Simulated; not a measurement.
Energy landscape near a AlAs structure

Method: DFT PBEsol, scalar-relativistic, plane waves, PAW.

Cutoff 420 eV; k points 9×9×4 on the computed 4-atom cell (Γ-centred); Gaussian smearing, width 0.02 eV; no spin polarisation.

Reference cell:

```xyz
4
Lattice="4.0024 0.0000 0.0000 -2.0012 3.4662 0.0000 0.0000 0.0000 6.5778" Properties=species:S:1:pos:R:3 pbc="T T T"
Al    0.0000    2.3108    0.0045
Al    2.0012    1.1554    3.2934
As    0.0000    2.3108    2.4688
As    2.0012    1.1554    5.7577
```

Each variant moves atoms of this cell by the vectors given, if any (Å), and then applies a symmetric strain (tensor components, Cartesian axes). The reference cell isn't relaxed at this level. Energies are per atom at zero smearing, counted from the lowest variant. Pressure is positive in compression.

1. strain (xx yy zz yz xz xy, %) 0.44 0.44 9.44 0.00 0.00 0.00; moves: Al1 (0.000, 0.000, 0.250); Al2 (0.000, 0.000, 0.250); As3 (0.000, 0.000, -0.250); As4 (0.000, 0.000, -0.250)
2. strain (xx yy zz yz xz xy, %) 2.93 2.93 5.93 0.00 0.00 0.00; moves: Al1 (0.000, 0.000, 0.250); Al2 (0.000, 0.000, 0.250); As3 (0.000, 0.000, -0.250); As4 (0.000, 0.000, -0.250)
3. strain (xx yy zz yz xz xy, %) 0.37 -2.23 -3.03 -0.07 0.61 -0.22; moves: Al1 (-0.216, 0.261, -0.183); Al2 (-0.001, -0.032, 0.126); As3 (0.139, -0.214, -0.048); As4 (0.078, -0.016, 0.104)
4. strain (xx yy zz yz xz xy, %) 1.75 1.75 4.75 0.00 0.00 0.00; moves: Al1 (0.000, 0.000, 0.250); Al2 (0.000, 0.000, 0.250); As3 (0.000, 0.000, -0.250); As4 (0.000, 0.000, -0.250)
5. strain (xx yy zz yz xz xy, %) -3.30 -2.88 -0.09 0.95 -1.65 0.37; moves: Al1 (-0.033, 0.019, -0.005); Al2 (-0.009, 0.005, -0.009); As3 (0.021, -0.012, 0.024); As4 (0.022, -0.013, -0.010)

```
result  ΔE (meV/atom) P (GPa) largest force (eV/Å) gap on mesh (eV)
     A            0.0     5.83                  1.12              1.57
     B          584.0    -1.53                  5.37                 0
     C          330.5     7.62                  5.49              0.39
     D          691.0     0.78                  6.65              0.27
     E          699.8     2.88                  7.17              0.44
```

Q: Which variant gave which result?

A: A is 5, B is 1, C is 3, D is 2, E is 4.

An odd mesh misses points on the zone edge, so a gap read on it can be too wide. The smearing is narrow for a metal on this mesh.

This wurtzite form isn't the usual stable structure of the compound.

Run times: 5 timed runs behind this (PBEsol single point; inputs of 4 atoms) needed 14 to 71 s of wall time each (median 20 s), on one thread (processor not recorded). Launch command: `dft run input.yaml --threads 1 --pin off --max-ram 1331MiB --backend cpu --events-out ev --progress --plain --runs-dir out`. The program was a development build.
